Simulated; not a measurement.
# Which way does GeS + CaSe ⇌ GeSe + CaS run?

Plane-wave DFT with scalar-relativistic PAW potentials, cutoff 420 eV, Γ-centred meshes chosen by cell and gap, Gaussian smearing with energies taken to zero width. Every cell was relaxed (cell and atoms) in a run of its own, within the symmetry of its start. Functional: PBEsol.

Total energies hold large constants for each element; a whole number of eV per atom of each element is taken off below, which cancels in a balanced reaction.

| compound | lowest structure computed | structures tried | V (Å³/atom) | gap on mesh (eV) | E (eV per formula unit, common shift removed) |
| --- | --- | --- | --- | --- | --- |
| GeS | Pnma | 2 | 19.57 | 0.92 | -1.0055 |
| CaSe | Fm-3m | 3 | 25.28 | 1.88 | -4.0400 |
| GeSe | R3m | 4 | 21.85 | 0.39 | -1.1954 |
| CaS | Fm-3m | 3 | 22.34 | 2.16 | -4.0539 |

Work out the reaction energy at 0 K.

ΔE = E(GeSe) + E(CaS) − E(GeS) − E(CaSe) = -0.204 eV, or -20 kJ per mole of reaction (-51 meV/atom). The right side is lower: Ge takes Se and Ca takes S. All four are computed as solids; where they are solids at ordinary conditions entropy changes little. A lower structure that wasn't tried would shift the value, and mixed crystals may lie lower than either side. This functional puts GeSe lowest in R3m, which isn't its usual phase at room temperature.

Cost: 4 timed runs behind this (PBEsol cell relaxation; inputs of 2 to 8 atoms) took 2.1 to 40 s of wall time each, on 1 to 4 threads of AMD EPYC 9R45 (Zen 5) or Arm Neoverse V1. Launch command of the longest: `dft run input.yaml --threads 1 --pin off --max-ram 2560MiB --backend cpu --events-out ev --progress --plain --runs-dir out`. The hosts were shared with other jobs. The program was a development build.
